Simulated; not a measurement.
Write the native input for the program that does the following.

| Item | Value |
| --- | --- |
| Task | relaxation of cell and atoms |
| Functional | BLYP |
| Dispersion | D4 |
| Potentials or basis | built-in PAW |
| Cutoff | 420 eV (not typed: the program's choice for these potentials) |
| k mesh | 8 × 8 × 8 |
| Occupations | fermi-dirac, width 0.05 eV |
| Spin | no spin polarisation |

MgSe:

```xyz
2
Lattice="0.0000 2.7255 2.7255 2.7255 0.0000 2.7255 2.7255 2.7255 0.0000" Properties=species:S:1:pos:R:3 pbc="T T T"
Se    2.7255    2.7255    2.7255
Mg    0.0000    0.0000    0.0000
```

The input as run:

input.yaml

```yaml
crystal:
  lattice:
    - [0.0, 2.7255, 2.7255]
    - [2.7255, 0.0, 2.7255]
    - [2.7255, 2.7255, 0.0]
  atoms:
    - { symbol: Se, position: [0.5, 0.5, 0.5] }
    - { symbol: Mg, position: [0.0, 0.0, 0.0] }
hamiltonian:
  xc: blyp
  pseudopotentials: { kind: paw }
  dispersion: d4
kpoints:
  mp_grid: { grid: [8, 8, 8] }
scf:
  occupations: { method: fermi_dirac, width: 0.05 }
output:
  forces: true
  stress: true
  eigenvalues: true
  write_density: true
  write_potential: true
  elf: true
  volumetric_format: npy
relax:
  f_tol: 0.01
  max_steps: 40
  cell: { stress_tol: 0.05 }
```

Potentials or basis: built-in PAW.

Command:

```bash
$ dft run input.yaml --threads 2 --pin off --max-ram 5632MiB --backend cpu --events-out ev --progress --plain --runs-dir out
```

Results of the run:

- Relaxed volume: 20.18 Å³/atom
- Relaxed cell: a = 3.850 Å, b = 3.850 Å, c = 3.850 Å, α = 60.00°, β = 60.00°, γ = 60.00°
- Space group after relaxing (to 0.05 Å): Fm-3m (No. 225)
- Energy gained by relaxing: 0.0 meV/atom
- Ionic steps: 4
- Pressure after relaxing: 0.0 GPa
- Band gap on the k mesh: 1.89 eV, indirect (least direct gap 2.77 eV)

Caveat: the plane-wave basis is chosen anew once the cell has moved, so the energies of steps on either side of that aren't comparable; the PAW data sets come from PBE, with cores solved anew for the run's functional, which leaves a small shift of forces and pressure.

It took 1.2 s on 2 threads of AMD EPYC 9R45 96-Core Processor (Zen 5), on a shared host, peak memory 0.39 GiB.
